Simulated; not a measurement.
# Ni3Te4: a trial structure relaxed, part 2 of 2

Aim: relax Ni3Te4 from this start, structure listed in a database for this formula (C2/m, No. 12), and see where it ends.

DFT PBE, scalar-relativistic, plane waves, PAW. Earlier steps stand in the parts before.

## (3) The relaxation

Input file input.yaml:

```yaml
crystal:
  lattice:
    - [6.3176238156, -1.97644255, 0.0]
    - [6.3176238156, 1.97644255, 0.0]
    - [-3.5521038404, 0.0, 5.6970593249]
  atoms:
    - { symbol: Ni, position: [0.0, 0.0, 0.0] }
    - { symbol: Ni, position: [0.25218933, 0.25218933, 0.23948145] }
    - { symbol: Ni, position: [0.74781067, 0.74781067, 0.76051855] }
    - { symbol: Te, position: [0.12400617, 0.12400617, 0.78326882] }
    - { symbol: Te, position: [0.6299372, 0.6299372, 0.29399797] }
    - { symbol: Te, position: [0.3700628, 0.3700628, 0.70600203] }
    - { symbol: Te, position: [0.87599383, 0.87599383, 0.21673118] }
basis:
  ecutwfc: 420
kpoints:
  mp_grid: { grid: [10, 10, 8] }
hamiltonian:
  xc: pbe
scf:
  occupations: { method: gaussian, width: 0.1 }
output:
  forces: true
  stress: true
  eigenvalues: true
relax:
  adjacent_minimum: "off"
  f_tol: 0.01
  max_steps: 80
  cell: { stress_tol: 0.05 }
```

The run is started by

```sh
$ dft run input.yaml --threads 4 --pin off --max-ram 8192MiB --backend cpu --events-out ev --progress --plain --runs-dir out
```

Output:

```text
Warning: RAYON_NUM_THREADS=4 ignored (pool sized by the plan → 4); use --threads N
Engine: dft, x86_64-unknown-linux-gnu
Pseudopotentials: kind: paw
Pseudopotential: Ni, paw, valence charge 18, recommended cutoff 420 eV (normal), Ni.paw
Pseudopotential: Te, paw, valence charge 16, recommended cutoff 420 eV (normal), Te.paw
Functional definition: PBE
  parameter kappa = 0.804
  parameter beta = 0.06672455060314922
  exchange = pbe_x(kappa = kappa, mu = beta*pi^2/3)
  correlation = pbe_c(beta = beta)
Crystal: 7 atoms, lattice volume = 142.272 Å³
Basis set: ecut = 420 eV, 2773 PW (Γ), exchange–correlation on 90×90×90 points (8 copies of the dense FFT grid, shifted against one another)
Bands: 71, of which v1, the nominal top of the filled ones, is band 59 counted from 1 (58 counted from 0)
Symmetry: 4 space group operations
Space group: C2/m (ITA 12), of the structure as read, at distance tolerance 5.2e-5 Å
k-points: 227 of 800
Non-local potential: Ni, projectors of the file, l = 0: 3, l = 1: 2, l = 2: 3, l = 3: 1
Non-local potential: Te, projectors of the file, l = 0: 2, l = 1: 2, l = 2: 2, l = 3: 2
PAW form: soft (Blöchl's): semilocal exchange-correlation on the pseudo side does not see the compensation charge
PAW one-centre angular grid: Ni, 590 points (default); XC on 64 Gauss nodes
PAW one-centre angular grid: Te, 590 points (default); XC on 64 Gauss nodes
Initial density: superposition of atomic densities (neutral atoms: chi_scale 0, normalization atom), corrected by the library's trained network
Initial wavefunctions: pseudopotential atomic-orbital guess
Functional: x = pbe(κ = 0.804, μ = 0.2195149727645171), c = pbe(β = 0.06672455060314922)
SCF iter   1: F=—  HF=-45440.388144 eV  |F-HF|=—  |Δ(HF+E_count)|=         —  Δρ=4.11e-3  dr2=1.57e-2  ethr=1.77e-3  ⟨swp⟩=6.2  Hψ=59807  notcnv=0  defer=393
preconditioner: auto → LDOS  [metal: Δε(μ)=0.003 eV  Ē_g=8.069 eV  σ=0.100 eV  W_gap=0.02  n_scr=46 (ndim 8)  ℏωp=22.9 eV  f_vac=0.014  D(μ)=4.13/eV (n_scr^D=32)  β→1.0]
SCF iter   2: F=—  HF=-45440.387641 eV  |F-HF|=—  |Δ(HF+E_count)|=   5.03e-4  Δρ=2.62e-3  dr2=7.46e-3  ethr=1.33e-5  ⟨swp⟩=2.0  Hψ=31998  notcnv=0  defer=532
SCF iter   3: F=—  HF=-45440.386021 eV  |F-HF|=—  |Δ(HF+E_count)|=   1.62e-3  Δρ=1.25e-3  dr2=1.77e-3  ethr=6.32e-6  ⟨swp⟩=2.0  Hψ=26408  notcnv=0  defer=532
SCF iter   4: F=—  HF=-45440.385766 eV  |F-HF|=—  |Δ(HF+E_count)|=   2.54e-4  Δρ=1.91e-4  dr2=7.33e-5  ethr=1.50e-6  ⟨swp⟩=2.0  Hψ=19619  notcnv=0  defer=532
SCF iter   5: F=—  HF=-45440.385735 eV  |F-HF|=—  |Δ(HF+E_count)|=   3.10e-5  Δρ=7.16e-5  dr2=5.66e-6  ethr=6.21e-8  ⟨swp⟩=2.0  Hψ=23430  notcnv=0  defer=532
SCF iter   6: F=—  HF=-45440.385738 eV  |F-HF|=—  |Δ(HF+E_count)|=   2.73e-6  Δρ=9.32e-5  dr2=9.89e-6  ethr=4.80e-9  ⟨swp⟩=2.0  Hψ=27447  notcnv=0  defer=532
SCF iter   7: F=—  HF=-45440.385738 eV  |F-HF|=—  |Δ(HF+E_count)|=   3.67e-7  Δρ=2.90e-5  dr2=8.64e-7  ethr=4.80e-9  ⟨swp⟩=1.6  Hψ=15444  notcnv=0  defer=532
SCF iter   8: F=-45440.385738 eV  HF=-45440.385738 eV  |F-HF|=7.56e-9  |Δ(HF+E_count)|=   5.11e-8  Δρ=5.13e-6  dr2=1.95e-8  ethr=8.47e-11  ⟨swp⟩=10.0  Hψ=83404  notcnv=0
SCF 1 converged in 8 iterations: F = -45440.385738 eV  dr2 = 1.95e-8
relax step   1: F+E_penalty+E_count = -45440.38573777 eV  Δ(F+E_penalty+E_count) = +0.000e0 eV  max|allowed force component| = 1.471e-1 eV/Å  Δτ_max = 0.0000 Å  P = +1.737 GPa  Ω = 142.272 Å³  (8 SCF iters, dr2 threshold 1.00e-7 eV, accepted)
Crystal: 7 atoms, lattice volume = 145.831 Å³
Basis set: ecut = 420 eV, 2841 PW (Γ), exchange–correlation on 90×90×90 points (8 copies of the dense FFT grid, shifted against one another)
Initial density: handed on by an earlier stage of this run
Initial wavefunctions: those handed on with the density
iter 1 solved again at ethr=5.31e-5 eV; its pass at ethr=3.10e-3 eV (dr2=6.26e-2 eV) is discarded
SCF iter   1: F=—  HF=-45440.405776 eV  |F-HF|=—  |Δ(HF+E_count)|=         —  Δρ=5.89e-3  dr2=6.25e-2  ethr=5.31e-5  ⟨swp⟩=1.6  Hψ=76833  notcnv=0
preconditioner: auto → LDOS  [metal: Δε(μ)=0.002 eV  Ē_g=7.902 eV  σ=0.100 eV  W_gap=0.01  n_scr=46 (ndim 8)  ℏωp=22.6 eV  f_vac=0.016  D(μ)=4.22/eV (n_scr^D=32)  β→1.0]
SCF iter   2: F=—  HF=-45440.399510 eV  |F-HF|=—  |Δ(HF+E_count)|=   6.27e-3  Δρ=3.05e-3  dr2=8.18e-3  ethr=5.30e-5  ⟨swp⟩=2.0  Hψ=18461  notcnv=0
SCF iter   3: F=—  HF=-45440.399586 eV  |F-HF|=—  |Δ(HF+E_count)|=   7.65e-5  Δρ=2.14e-3  dr2=4.10e-3  ethr=6.93e-6  ⟨swp⟩=2.0  Hψ=29559  notcnv=0
SCF iter   4: F=—  HF=-45440.399048 eV  |F-HF|=—  |Δ(HF+E_count)|=   5.38e-4  Δρ=4.36e-4  dr2=1.59e-4  ethr=3.48e-6  ⟨swp⟩=2.0  Hψ=18842  notcnv=0
SCF iter   5: F=—  HF=-45440.398992 eV  |F-HF|=—  |Δ(HF+E_count)|=   5.58e-5  Δρ=8.42e-5  dr2=7.37e-6  ethr=1.35e-7  ⟨swp⟩=2.0  Hψ=24503  notcnv=0
SCF iter   6: F=—  HF=-45440.398992 eV  |F-HF|=—  |Δ(HF+E_count)|=   4.61e-7  Δρ=3.29e-5  dr2=1.39e-6  ethr=6.24e-9  ⟨swp⟩=2.0  Hψ=25085  notcnv=0
SCF iter   7: F=-45440.398992 eV  HF=-45440.398992 eV  |F-HF|=2.39e-7  |Δ(HF+E_count)|=   7.07e-8  Δρ=1.42e-5  dr2=2.84e-7  ethr=5.93e-10  ⟨swp⟩=5.7  Hψ=69240  notcnv=0
SCF 2 converged in 7 iterations: F = -45440.398992 eV  dr2 = 2.84e-7
relax step   2: F+E_penalty+E_count = -45440.39899168 eV  Δ(F+E_penalty+E_count) = -1.325e-2 eV  max|allowed force component| = 5.036e-2 eV/Å  Δτ_max = 0.0131 Å  P = -0.723 GPa  Ω = 145.831 Å³  energy of the carried Pulay correction = -8.969e-4 eV  (7 SCF iters, dr2 threshold 7.00e-7 eV, accepted)
Crystal: 7 atoms, lattice volume = 144.734 Å³
Basis set: ecut = 420 eV, 2817 PW (Γ), exchange–correlation on 90×90×90 points (8 copies of the dense FFT grid, shifted against one another)
iter 1 solved again at ethr=4.97e-6 eV; its pass at ethr=3.10e-3 eV (dr2=5.86e-3 eV) is discarded
SCF iter   1: F=—  HF=-45440.403090 eV  |F-HF|=—  |Δ(HF+E_count)|=         —  Δρ=1.91e-3  dr2=6.17e-3  ethr=4.97e-6  ⟨swp⟩=2.3  Hψ=66664  notcnv=0
preconditioner: auto → LDOS  [metal: Δε(μ)=0.001 eV  Ē_g=7.972 eV  σ=0.100 eV  W_gap=0.01  n_scr=46 (ndim 8)  ℏωp=22.7 eV  f_vac=0.014  D(μ)=4.11/eV (n_scr^D=32)  β→1.0]
SCF iter   2: F=—  HF=-45440.402546 eV  |F-HF|=—  |Δ(HF+E_count)|=   5.44e-4  Δρ=1.05e-3  dr2=1.18e-3  ethr=4.97e-6  ⟨swp⟩=2.0  Hψ=20447  notcnv=0
SCF iter   3: F=—  HF=-45440.402464 eV  |F-HF|=—  |Δ(HF+E_count)|=   8.17e-5  Δρ=6.23e-4  dr2=3.97e-4  ethr=1.00e-6  ⟨swp⟩=2.0  Hψ=27087  notcnv=0
SCF iter   4: F=—  HF=-45440.402375 eV  |F-HF|=—  |Δ(HF+E_count)|=   8.89e-5  Δρ=9.61e-5  dr2=1.60e-5  ethr=3.36e-7  ⟨swp⟩=2.0  Hψ=19935  notcnv=0
SCF iter   5: F=-45440.402373 eV  HF=-45440.402373 eV  |F-HF|=1.19e-7  |Δ(HF+E_count)|=   2.33e-6  Δρ=2.15e-5  dr2=4.07e-7  ethr=5.93e-10  ⟨swp⟩=5.8  Hψ=87676  notcnv=0
SCF 3 converged in 5 iterations: F = -45440.402373 eV  dr2 = 4.07e-7
relax step   3: F+E_penalty+E_count = -45440.40237259 eV  Δ(F+E_penalty+E_count) = -3.381e-3 eV  max|allowed force component| = 1.527e-2 eV/Å  Δτ_max = 0.0049 Å  P = -0.046 GPa  Ω = 144.734 Å³  energy of the carried Pulay correction = -6.228e-4 eV  (5 SCF iters, dr2 threshold 7.00e-7 eV, accepted)
[... 10 lines left out ...]
relax step   4: F+E_penalty+E_count = -45440.40246087 eV  Δ(F+E_penalty+E_count) = -8.828e-5 eV  max|allowed force component| = 1.082e-2 eV/Å  Δτ_max = 0.0022 Å  P = +0.028 GPa  Ω = 144.576 Å³  energy of the carried Pulay correction = -5.832e-4 eV  (6 SCF iters, dr2 threshold 1.46e-8 eV, accepted)
[... 11 lines left out ...]
relax step   5: F+E_penalty+E_count = -45440.40248830 eV  Δ(F+E_penalty+E_count) = -2.744e-5 eV  max|allowed force component| = 2.410e-3 eV/Å  Δτ_max = 0.0031 Å  P = -0.004 GPa  Ω = 144.634 Å³  energy of the carried Pulay correction = -5.976e-4 eV  (7 SCF iters, dr2 threshold 7.31e-9 eV, accepted)
Basis set: ecut = 420 eV, 2817 PW (Γ), exchange–correlation on 90×90×96 points (8 copies of the dense FFT grid, shifted against one another)
Initial wavefunctions: pseudopotential atomic-orbital guess (no wavefunctions were taken with the density)
iter 1 solved again at ethr=1.08e-7 eV; its pass at ethr=3.10e-3 eV (dr2=1.27e-4 eV) is discarded
SCF iter   1: F=—  HF=-45440.401156 eV  |F-HF|=—  |Δ(HF+E_count)|=         —  Δρ=3.75e-4  dr2=4.46e-6  ethr=1.08e-7  ⟨swp⟩=4.0  Hψ=107601  notcnv=0
preconditioner: auto → LDOS  [metal: Δε(μ)=0.001 eV  Ē_g=7.968 eV  σ=0.100 eV  W_gap=0.00  n_scr=46 (ndim 8)  ℏωp=22.7 eV  f_vac=0.014  D(μ)=4.12/eV (n_scr^D=32)  β→1.0]
SCF iter   2: F=—  HF=-45440.403059 eV  |F-HF|=—  |Δ(HF+E_count)|=   1.90e-3  Δρ=7.03e-5  dr2=4.98e-6  ethr=3.78e-9  ⟨swp⟩=2.0  Hψ=24372  notcnv=0
SCF iter   3: F=—  HF=-45440.403059 eV  |F-HF|=—  |Δ(HF+E_count)|=   2.56e-7  Δρ=4.67e-5  dr2=1.75e-6  ethr=3.78e-9  ⟨swp⟩=2.0  Hψ=27102  notcnv=0
SCF iter   4: F=—  HF=-45440.403059 eV  |F-HF|=—  |Δ(HF+E_count)|=   2.69e-7  Δρ=8.82e-6  dr2=6.89e-8  ethr=1.48e-9  ⟨swp⟩=2.0  Hψ=19513  notcnv=0
SCF iter   5: F=—  HF=-45440.403059 eV  |F-HF|=—  |Δ(HF+E_count)|=   1.37e-9  Δρ=4.86e-6  dr2=2.55e-8  ethr=5.84e-11  ⟨swp⟩=2.8  Hψ=28040  notcnv=0
SCF iter   6: F=—  HF=-45440.403059 eV  |F-HF|=—  |Δ(HF+E_count)|=   1.80e-9  Δρ=9.92e-7  dr2=1.09e-9  ethr=2.16e-11  ⟨swp⟩=2.3  Hψ=21678  notcnv=0
SCF iter   7: F=—  HF=-45440.403059 eV  |F-HF|=—  |Δ(HF+E_count)|=  1.16e-10  Δρ=3.21e-7  dr2=1.27e-10  ethr=1.00e-12  ⟨swp⟩=2.0  Hψ=24430  notcnv=0
SCF iter   8: F=-45440.403059 eV  HF=-45440.403059 eV  |F-HF|=1.46e-11  |Δ(HF+E_count)|=    0.00e0  Δρ=1.05e-7  dr2=1.18e-11  ethr=1.00e-12  ⟨swp⟩=4.9  Hψ=59197  notcnv=0
SCF 6 converged in 8 iterations: F = -45440.403059 eV  dr2 = 1.18e-11
relax step   6: F+E_penalty+E_count = -45440.40305862 eV  Δ(F+E_penalty+E_count) = -5.703e-4 eV  max|allowed force component| = 2.391e-3 eV/Å  Δτ_max = 0.0000 Å  P = -0.007 GPa  Ω = 144.634 Å³  stress off target by 1.51e-2 GPa  SCF on the basis re-selected at this cell (its energy is not comparable with the rows above)  (8 SCF iters)
basis re-selected at this cell: Δ(F+E_penalty+E_count) = -5.703e-4 eV, ΔP = -0.003 GPa vs the last step (what re-selecting the basis moved, of the pressure what is left beyond the Pulay correction that the steps carried, after the strain that the cell walked since its last selection, with what the two solves' SCF thresholds leave and, on support functions, any second-order correction that the steps lacked; it is no measure of the basis error at this ecutwfc). The dense FFT grid was sized anew with the basis: this SCF ran on 45×45×48 points, the steps before it on 45×45×45, so part of this shift can come from that change (see relax.cell in the input reference). This SCF's stress stands 1.51e-2 GPa from its target on what of the cell is left free (relax.cell.stress_tol is 5.00e-2 GPa) and its largest allowed force component is 2.39e-3 eV/Å (relax.f_tol is 1.00e-2 eV/Å): within both
SCF converged after 8 iterations
Free energy (F): -45440.403059 eV
Harris-Foulkes:  -45440.403059 eV  (|F-HF|=1.46e-11)
Internal energy: -45440.382460 eV  (E = F + TS)
E sigma→0 (E₀):  -45440.392759 eV
Entropy (-TS):   -0.020598 eV (-2.943 meV/atom)
Fermi energy:    13.249103 eV
--- Per-component energies (eV) ---
  E_band       = -1920.718321
  E_kinetic    = 1576.654218
  E_local      = -17973.218062  (includes V_loc(G=0)·N_el)
  E_nonlocal   = 683.597320
  E_hartree    = 8832.145033
  E_xc         = -751.393654
  E_vxc        = -744.641487  (∫ρ·V_xc dr)
  E_paw        = -23556.038737  (= ΣΔE_a)
  E_vpaw       = -3127.401095  (= ΣTr[D̂ρ^β])
  E_aug_tail   = 0.000864  (compensation charges beyond the density's cutoff)
  E_ewald      = -14252.129442
  E_smearing   = -0.020598  (= −TS)
  E_closure    = 0.000000  (closes the sum)
  Σ components = -45440.403059   (vs F -45440.403059, Δ=0.00e0)
--- Forces (eV/Å), atoms counted from 1 ---
  atom   1  Ni     0.00000000     0.00000000    -0.00000000
  atom   2  Ni     0.00238519     0.00000000    -0.00239119
  atom   3  Ni    -0.00238519    -0.00000000     0.00239119
  atom   4  Te     0.00035260    -0.00000000     0.00028416
  atom   5  Te    -0.00157488    -0.00000000     0.00024846
  atom   6  Te     0.00157488     0.00000000    -0.00024846
  atom   7  Te    -0.00035260     0.00000000    -0.00028416
  max |Σ_I F_I| component: 2.71e-19 eV/Å
--- Stress (GPa, compression-positive) ---
       -0.015051      -0.000000       0.000229
       -0.000000      -0.000948       0.000000
        0.000229       0.000000      -0.005540
  P = ⅓ Tr σ = -0.0072 GPa (-0.072 kbar)
--- Band table (eV; the first three rows and the last of 227) ---
  k-point 0: bands = ["-90.0365", "-90.0365", "-89.8697", "-50.4780", "-50.4778", "-50.4773", "-50.4768", "-50.4067", "-50.4043", "-50.3676", "-50.2897", "-50.2208", "-24.2565", "-24.2519", "-24.2483", "-24.2416", "-24.2334", "-24.2310", "-24.2212", "-24.2197", "-24.2182", "-24.2141", "-24.1943", "-24.1902", "-24.1850", "-24.1792", "-24.1645", "-24.1612", "-24.1327", "-24.1308", "-24.1299", "-24.1282", "-0.6617", "1.6806", "1.7040", "2.4717", "6.5359", "6.6611", "7.2877", "9.2223", "9.3410", "9.6638", "10.1238", "10.2625", "10.4803", "10.9846", "11.1033", "11.1184", "11.3102", "11.3559", "11.3939", "11.4437", "11.6781", "12.3600", "12.3888", "12.4594", "13.0084", "13.1657", "13.2893", "13.8522", "14.3811", "14.4180", "14.9287", "16.1456", "16.7380", "16.9051", "17.9414", "19.0203", "19.0260", "19.3538", "19.8278"]
  k-point 1: bands = ["-90.0365", "-90.0365", "-89.8697", "-50.4780", "-50.4778", "-50.4773", "-50.4769", "-50.4067", "-50.4043", "-50.3676", "-50.2897", "-50.2208", "-24.2567", "-24.2523", "-24.2478", "-24.2414", "-24.2335", "-24.2308", "-24.2212", "-24.2196", "-24.2183", "-24.2140", "-24.1940", "-24.1900", "-24.1853", "-24.1797", "-24.1647", "-24.1612", "-24.1332", "-24.1315", "-24.1293", "-24.1275", "-0.6016", "1.4963", "1.7561", "2.4156", "6.7059", "6.7450", "7.4516", "9.2428", "9.3232", "9.6484", "10.1325", "10.2756", "10.4817", "10.9558", "11.0387", "11.0829", "11.3104", "11.3316", "11.4204", "11.4247", "11.7126", "12.1941", "12.3537", "12.6001", "12.6124", "13.2814", "13.3298", "13.6379", "14.3687", "14.4252", "14.8080", "16.3453", "16.6555", "17.0203", "18.0803", "18.8885", "19.1339", "19.8360", "20.0212"]
  k-point 2: bands = ["-90.0365", "-90.0365", "-89.8697", "-50.4780", "-50.4778", "-50.4773", "-50.4769", "-50.4067", "-50.4043", "-50.3676", "-50.2897", "-50.2208", "-24.2572", "-24.2532", "-24.2467", "-24.2410", "-24.2338", "-24.2303", "-24.2212", "-24.2196", "-24.2185", "-24.2140", "-24.1931", "-24.1892", "-24.1859", "-24.1810", "-24.1649", "-24.1611", "-24.1340", "-24.1325", "-24.1283", "-24.1263", "-0.4239", "1.1313", "1.7955", "2.2765", "6.9850", "7.1329", "7.8663", "9.2950", "9.2999", "9.6066", "10.1528", "10.2640", "10.4589", "10.6917", "10.9121", "11.0075", "11.2571", "11.3398", "11.4045", "11.4547", "11.7955", "12.0355", "12.0418", "12.4109", "12.6960", "13.0949", "13.3788", "13.4784", "14.1299", "14.5178", "14.6286", "16.1245", "17.1252", "17.3043", "17.9909", "19.3963", "19.5155", "19.6551", "20.0810"]
  k-point 226: bands = ["-90.0365", "-90.0365", "-89.8697", "-50.4779", "-50.4779", "-50.4772", "-50.4770", "-50.4066", "-50.4044", "-50.3676", "-50.2897", "-50.2208", "-24.2566", "-24.2518", "-24.2483", "-24.2418", "-24.2324", "-24.2301", "-24.2214", "-24.2198", "-24.2190", "-24.2144", "-24.1936", "-24.1913", "-24.1852", "-24.1799", "-24.1641", "-24.1609", "-24.1324", "-24.1309", "-24.1299", "-24.1283", "0.1080", "0.4030", "1.9413", "1.9476", "7.3509", "8.1322", "8.6661", "9.2159", "9.2764", "9.9503", "9.9559", "9.9849", "10.2367", "10.4129", "10.4142", "10.8514", "11.1598", "11.2276", "11.4866", "11.5419", "11.5748", "11.6537", "11.7113", "12.0419", "12.7062", "12.7246", "12.9067", "14.1320", "14.1511", "14.6993", "14.7940", "16.8390", "17.1989", "17.6135", "17.6741", "19.3356", "19.5357", "19.7333", "19.8527"]
--- Relaxed structure (5 steps of the walk, 5 accepted, 1 SCFs on fresh bases) ---
  F+E_penalty+E_count = -45440.40305862 eV   max|allowed force component| = 2.391e-3 eV/Å   (the final SCF, on the basis selected at the relaxed cell)
  cell:  # Å, volume = 144.6336 Å³
    - [6.332492699930889, -1.9970101443330837, -0.03215248153147485]
    - [6.332492699930889, 1.9970101443330837, -0.03215248153147485]
    - [-3.589458140489703, 9.357179862052388e-18, 5.736751070795868]
  atoms:
    - { symbol: Ni, position: [1.0404780851838189e-20, 1.0404780851838274e-20, 2.1749610219269393e-20] }
    - { symbol: Ni, position: [0.2525908044286579, 0.2525908044286579, 0.24036717774118613] }
    - { symbol: Ni, position: [0.7474091955713419, 0.7474091955713419, 0.7596328222588138] }
    - { symbol: Te, position: [0.12344498868834679, 0.12344498868834679, 0.7815278584410214] }
    - { symbol: Te, position: [0.6299876741525826, 0.6299876741525826, 0.2939931873493621] }
    - { symbol: Te, position: [0.37001232584741717, 0.37001232584741717, 0.7060068126506376] }
    - { symbol: Te, position: [0.8765550113116529, 0.8765550113116529, 0.21847214155897868] }
```

It took 2.5 min on 4 threads of Intel Xeon Platinum 8488C (Sapphire Rapids), shared host; peak memory 1.8 GiB.

Step by step:

```csv
step,E - E(step 1) (eV/cell),largest force component (eV/Å),pressure (GPa),volume (Å³)
1,0.0000,0.1471,1.74,142.27
2,-0.0133,0.0504,-0.72,145.83
3,-0.0166,0.0153,-0.05,144.73
4,-0.0167,0.0108,0.03,144.58
5,-0.0168,0.0024,0.00,144.63
6,-0.0173,0.0024,-0.01,144.63
```

Step 1 is the start. Step 6 repeats the geometry before it on a plane-wave basis chosen anew for that cell, so its energy need not be comparable with the rows above.

Lengths and angles in the start's conventional setting:

|  | before | after | change |
| --- | --- | --- | --- |
| a (Å) | 12.635 | 12.665 | +0.2 % |
| b (Å) | 3.953 | 3.994 | +1.0 % |
| c (Å) | 6.714 | 6.767 | +0.8 % |
| β (°) | 121.94 | 122.32 | +0.3 % |
| volume (Å³/atom) | 20.32 | 20.66 | +1.7 % |
| shortest distance (Å) | 2.575 | 2.593 | +0.7 % |
| space group (0.01 Å) | C2/m | C2/m | same |

Forces and stress were held to the start's 4 operations: a distortion of lower symmetry was not tested.

## (4) Results

What follows sums up all 2 parts. Changes of volume or cell count from the first structure of part 1.

Formation energies count from the elements, computed with the same settings in runs not shown here.

```
                          quantity                                                                        value
               cell (conventional)  a = 12.660 Å, b = 3.994 Å, c = 6.767 Å, α = 90.00°, β = 122.29°, γ = 90.00°
                       space group                                                                C2/m (No. 12)
                            volume                                                                20.66 Å³/atom
                   gap on the mesh                                                                 none (metal)
formation energy from the elements                                                               -0.200 eV/atom
```

The space group stayed C2/m, and from the first guess the volume went from 20.32 to 20.66 Å³/atom. With -0.20 eV/atom it lies under the elements, which doesn't yet make it stable against other compounds of them. The runs treat Te without spin-orbit coupling. A spin-polarised run here lost its starting moments, which speaks against magnetism, though one start doesn't rule it out.
